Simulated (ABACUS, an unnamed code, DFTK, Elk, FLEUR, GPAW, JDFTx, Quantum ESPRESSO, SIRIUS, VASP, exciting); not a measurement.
**YN: 12 runs at one level of theory**

```
Y N
1.0
     0.00000    2.43850    2.43850
     2.43850    0.00000    2.43850
     2.43850    2.43850    0.00000
Y N
1 1
Direct
  0.00000 0.00000 0.00000
  0.50000 0.50000 0.50000
```

Alike in all runs: task equation of state; functional PBE; k mesh 9 × 9 × 9; occupations fermi-dirac, width 0.05 eV; no spin polarisation; no spin-orbit coupling.

```csv
program and potentials,plane-wave cutoff (eV),notes,equilibrium volume (Å³/atom),bulk modulus (GPa)
"FLEUR, all-electron, FLAPW",-,-,14.76,159.5
"GPAW, GPAW PAW data sets (gpaw-data 1.2.1)",800,-,14.69,159.5
"VASP, PBE PAW files N, Y_sv, 520 eV",520,-,14.75,159.0
"unnamed code, all-electron LAPW, scalar-relativistic",-,-,14.76,159.1
"SIRIUS, PseudoDojo 0.4.1 PBE standard (scalar relativistic)",1152,-,14.76,159.2
"JDFTx, PseudoDojo-SR-PBE-0.5-standard",1143,-,14.76,159.2
"ABACUS, PseudoDojo NC SR 0.4.1 PBE standard, plane waves",1143,-,14.76,159.3
"exciting, all-electron LAPW+lo, shipped species files, valence relativity iora*",-,-,14.77,159.2
"unnamed code, unnamed-code PAW (earlier soft set)",420,-,14.76,159.2
"DFTK, PseudoDojo SR PBE 0.4.1 standard (PBE)",1143,-,14.76,159.2
"Quantum ESPRESSO, SSSP 1.3 efficiency PBE",816,-,14.75,159.2
"Elk, all-electron APW+lo, large basis",-,-,14.76,159.0
```

The equilibrium volume spans 14.69 (GPAW, GPAW PAW data sets (gpaw-data 1.2.1)) to 14.77 Å³/atom (exciting, all-electron LAPW+lo, shipped species files, valence relativity iora*), with all-electron results at 14.76 to 14.77. The bulk modulus spans 159.0 (Elk, all-electron APW+lo, large basis) to 159.5 GPa (GPAW, GPAW PAW data sets (gpaw-data 1.2.1)), with all-electron results at 159.0 to 159.5.

The functional is the same throughout but for its coding, so the spread measures potentials, basis and numerics; runs on potential files found faulty are left out.

The equation of state of rocksalt YN is nearly independent of how the core and basis are treated. The one visible departure is GPAW's smaller volume, 14.69 Å³/atom, against 14.76 in most runs. Its bulk modulus of 159.5 GPa is matched by FLEUR at the larger volume, so the offset shifts the equilibrium point without a distinct change in stiffness. Since other PAW runs stay with the all-electron group, the cause is probably the particular data sets or their numerical handling rather than the PAW approach itself.

The stiffness common to all runs reflects strong ionic attraction between formally trivalent yttrium and nitride, reinforced by covalent mixing of N 2p with Y 4d states. Compression is resisted by the overlap of the filled nitride shell with the yttrium 4s and 4p semicore, which makes the description of these shells important for a transferable potential. The close agreement supports the numerical reliability of the PBE result, but not its accuracy against experiment, where PBE's usual tendency towards slightly large volumes would be shared by every run.

Cost: PBE equation of state in the unnamed code (2 runs), 7.6 to 42 s each on one thread. Each time covers all that its run computed. The hosts were shared with other jobs. The unnamed code was a development build.
